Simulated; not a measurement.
# Comparing deformations in ZrS$_{2}$

Method: DFT PBEsol+D3(BJ), scalar-relativistic, plane waves, PAW. The runs took a 420 eV cutoff, a Γ-centred 12×12×6 mesh and Gaussian smearing (0.03 eV). No spin polarisation. Energies are free energies at this smearing, counted from the undisturbed cell; pressure is positive in compression.

The starting cell (relaxed at this level):

```
Zr S
1.0
     3.57836    0.00000    0.00000
    -1.78918    3.09895    0.00000
     0.00000    0.00000    5.53623
Zr S
1 2
Direct
  0.00000 0.00000 0.00000
  0.33333 0.66667 0.26489
  0.66667 0.33333 0.73511
```

The cell is strained by ε times a Voigt pattern (xx, yy, zz, yz, xz, xy; engineering shear) with fractional coordinates fixed. τ = (1/V0) dE/dε comes from the stress tensor. Of each scan, only the three points used here are listed.

| pattern | ε | τ (GPa) |
| --- | --- | --- |
| (1, 0, 0, 0, 0, 0) | -0.0250 | -5.43 |
| (1, 0, 0, 0, 0, 0) | 0.0000 | 0.01 |
| (1, 0, 0, 0, 0, 0) | 0.0250 | 4.63 |
| (1, 1, 0, 0, 0, 0) | -0.0250 | -14.17 |
| (1, 1, 0, 0, 0, 0) | 0.0000 | 0.03 |
| (1, 1, 0, 0, 0, 0) | 0.0250 | 12.05 |

**Question.** Which constants do the scans give, and which deformation costs least for the same size of strain tensor?

**Answer.** The slope dτ/dε at zero (parabola through three points) is pᵀCp: (1, 0, 0, 0, 0, 0) gives C11 = 201 GPa; (1, 1, 0, 0, 0, 0) gives C11 + C22 + 2 C12 = 524 GPa. The size of the strain tensor, ε:ε, is ε² times 1.0, 2.0. Per unit of it the stiffnesses are 201, 262 GPa, so (1, 0, 0, 0, 0, 0) is the softest of these: at ε:ε = (1 %)² the quadratic term costs 1.28 meV/atom against 1.67 for the stiffest. These are clamped-ion values.

Forces appear on the atoms along this scan, and letting them relax would lower the energy and soften the response. The gap closes along the scan, which can put kinks into the curve.

Cost: 19 runs of about 3.5 core-minutes in all, on Arm Neoverse V1 (shared hosts).